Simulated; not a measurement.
Crystal: TbTl.

```xyz
2
Lattice="3.7600 0.0000 0.0000 0.0000 3.7600 0.0000 0.0000 0.0000 3.7600" Properties=species:S:1:pos:R:3 pbc="T T T"
Tl    1.8800    1.8800    1.8800
Tb    0.0000    0.0000    0.0000
```

Alike in all runs: program unnamed; functional PBE; potentials or basis built-in PAW; cutoff 420 eV (not typed: the program's choice for these potentials); k mesh 7 × 7 × 7; occupations fermi-dirac, width 0.05 eV.

The same cell was started in several ways:

```tsv
start	free energy over the lowest (meV/atom)	net moment (μB)	site or absolute moments (μB)	gap
collinear spin, random start of up to 0.38 μB	0.0	6.08	Tl -0.02; Tb +5.92	none (metal or under the smearing width)
no spin polarisation	2600.3	-	-	none (metal or under the smearing width)
collinear spin, ferromagnetic start of up to 6 μB	0.0	6.08	Tl -0.02; Tb +5.92	none (metal or under the smearing width)
```

Allowing spin polarisation gains 2600 meV/atom. A still lower state may exist.

Caveats: without U or exact exchange the f levels are misplaced, which can close gaps and shift moments and volumes; the magnetic or orbital state may not be the lowest (some runs).

Run times: 3 timed runs behind this (PBE single point; inputs of 2 atoms) took 1.3 to 36 s of wall time each, on 2 threads of Arm Neoverse V2. Launch command: `dft run input.yaml --threads 2 --pin off --max-ram 5632MiB --backend cpu --events-out ev --progress --plain --runs-dir out`. The hosts were shared, and the program was a development build.
